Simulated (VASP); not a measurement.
Runs of VASP 6.6.1 on GaN. The typed cell holds 4 atoms: a = 3.045 Å, b = 3.147 Å, c = 4.116 Å, α = 90.35°, β = 78.88°, γ = 97.99°. The cell comes from a database or a generator and needn't be the stable form of this composition.

```tsv
task	level	cell	cutoff (eV)	gap on the mesh (eV)	pressure (GPa)	relaxed volume (Å³/atom)	largest force (eV/Å)
relaxation of cell and atoms	r2SCAN+D3(BJ)	relaxed from: cell sheared at random, sigma 0.1, atoms nudged by 0.01 Å	600	1.23	-0.1	(b)	0.01
relaxation of cell and atoms	SCAN	relaxed from: cell sheared at random, sigma 0.1, atoms nudged by 0.01 Å	600	1.11	0.0	9.36	0.02
relaxation of cell and atoms	r2SCAN	relaxed from: cell sheared at random, sigma 0.1, atoms nudged by 0.01 Å	600	(a)	0.0	9.41	0.01
relaxation of the atoms	r2SCAN	atoms relaxed from: cell sheared at random, sigma 0.1, atoms nudged by 0.01 Å; atoms moved at random, drawn with an rms of 0.05 Å	520	0.31	11.7	-	0.01
```

Alike in all rows: potentials or basis VASP PAW PBE potentials, release 64 (Ga_d, N); no spin polarisation; k mesh 7 × 7 × 5; smearing gaussian 0.05 eV.

Problem. Estimate the missing entries.

Solution. (a) 1.16; (b) 9.32.

Caveats: the PAW data sets were made with another functional, which shifts forces and pressure a little; an odd mesh through Γ misses points on the zone boundary, where band edges often lie.

A k mesh can miss the band edges, and the runs leave out spin-orbit coupling on Ga.

Wall-clock times with 4 atoms in the input: SCAN cell relaxation, 23 min; r2SCAN+D3(BJ) cell relaxation, 25 min; r2SCAN cell relaxation, 25 min; r2SCAN relaxation, 39 min. They ran on one MPI rank of Intel Xeon 6975P-C (Granite Rapids). Launch command: `mpirun -np 1 vasp_std > vasp.out`. Each time covers all that its run computed. The hosts were shared with other jobs, which can slow a run.
